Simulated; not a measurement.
## ScCu: pressure against volume

ScCu, Pm-3m, a = 3.237 Å. The structure is a COD entry; whether it is the stable form wasn't checked. The program: r2SCAN, PAW, 500 eV, Γ-centred 14×14×14 mesh on 2 atoms, Gaussian smearing 0.10 eV; no spin polarisation. Symmetry fixes shape and atoms, so the cell is only scaled; pressure is positive in compression.

| V (Å³/atom) | P (GPa) |
| --- | --- |
| 14.924 | ? |
| 15.433 | 10.94 |
| 15.942 | 6.70 |
| 16.450 | 3.07 |
| 16.959 | -0.04 |
| 17.468 | -2.71 |
| 17.977 | -4.98 |
| 18.655 | -7.52 |

Problem. Take V0 = 16.959 Å³/atom, count pressures from its P0 = -0.04 GPa, fit the third-order Birch–Murnaghan form to the other rows, and predict the missing pressure.

Solution. With the Eulerian strain f = ½[(V0/V)^(2/3) − 1] and y = (P − P0)/[3f(1 + 2f)^(5/2)], the form is the line y = B0 + 1.5 B0 (B0′ − 4) f. Rows (f, y): 0.03244, 96.4; 0.02104, 96.3; 0.01026, 96.0; -0.00976, 95.8; -0.01906, 95.2; -0.03078, 95.0. Means f = 0.0006900, y = 95.783; Σ(Δf)² = 0.003003, ΣΔfΔy = 0.06817; the slope is their ratio. y = 95.77 + 22.70 f GPa, so B0 = 95.8 GPa and B0′ = 4 + 2 × (22.70)/(3 × 95.77) = 4.16. At V = 14.924, f = 0.04448, y = 96.78 and P = 15.94 GPa. The run gave 15.90 GPa, so the fit is 0.04 GPa too high, a small miss on the scale of the series.

Wall times with 2 atoms in the input, where recorded: r2SCAN single point (7 runs), 9.7 to 14 s each on one thread of Arm Neoverse V1; r2SCAN cell relaxation, 41 s on one thread of Arm Neoverse V2. The times give a sense of scale, and aren't a controlled comparison. The hosts were shared with other jobs. The program was a development build.
